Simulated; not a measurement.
Point defect: Hg on a Zn site in ZnSe

Theory: DFT PBE, scalar-relativistic, plane waves, PAW. Run with 420 eV cutoff, 2×2×2 k-mesh, shifted by half a step, Gaussian smearing of 0.01 eV, collinear spin in charge +1, -1 alone.

Host crystal, relaxed:

```
CELL_PARAMETERS angstrom
0.00000 2.86588 2.86588
2.86588 0.00000 2.86588
2.86588 2.86588 0.00000
ATOMIC_POSITIONS crystal
Zn 0.00000 0.00000 0.00000
Se 0.75000 0.75000 0.75000
```

Supercell of 32 atoms, rows in host cell vectors: 1 -3 1; -3 1 1; 1 1 -3. Atoms relax at the host's cell, keeping the symmetry that the supercell leaves at the site. The cell is small, so energies carry finite-size errors of tenths of an eV. The host's Kohn–Sham gap is 1.15 eV. Atoms are taken from and returned to the elements' standard states. Charged cells are corrected for image charges with the computed static dielectric tensor (mean 10.8) and aligned with the host's potential at far atoms (alignment terms reach 0.27 eV; the program doubts the alignment in some charges, where it is up to 0.27 eV). No band-filling term is added, and the Fermi level counts from the host's valence band top.

Spin-orbit coupling is left out, which matters for the bands and energies of heavy elements.

Defect: Hg on a Zn site at (0.000, 0.000, 0.000) of the host cell.

What is the formation energy of the neutral defect?

1.16 eV.

Does the neutral defect carry a moment, and how do its surroundings relax?

The neutral run had no spin polarisation, so a moment wasn't tested. The nearest neighbours before are 4 Se at 2.48 Å; after relaxation the atoms near the site are 4 Se at 2.65 Å; the largest move is 0.17 Å.

Charges +1, 0, -1 were computed. Which is stable where in the gap?

Among the charges computed the stable one is 0 at the valence band top and stays so across the gap. In charge +1, -1 the extra carrier would gain by moving to a band edge of the host, so it isn't bound in the gap. In charge +1, -1 the cell has partly filled bands: a level of the defect may be part filled, the carrier may sit in the host's bands, or levels may cross between the k points, so transitions that involve it are doubtful. Levels between neighbouring charges: (+1/0) -0.44 eV, (0/-1) 2.59 eV.

Cost: 7 of the runs behind this needed 9.8 to 83 s of wall time each (median 12 s), on 1 to 4 threads of Intel Xeon 6975P-C (Granite Rapids) or Intel Xeon Platinum 8488C (Sapphire Rapids), where recorded. For example: PBE single point, 12 s on 4 threads; PBE relaxation (3 runs), 37 to 83 s each on 4 threads. Launch command of the longest: `dft run input.yaml --threads 4 --pin off --max-ram 10240MiB --backend cpu --events-out ev --progress --plain --runs-dir out`. This isn't a like-for-like benchmark. Some machines were shared, so the times are rough. The program was a development build.
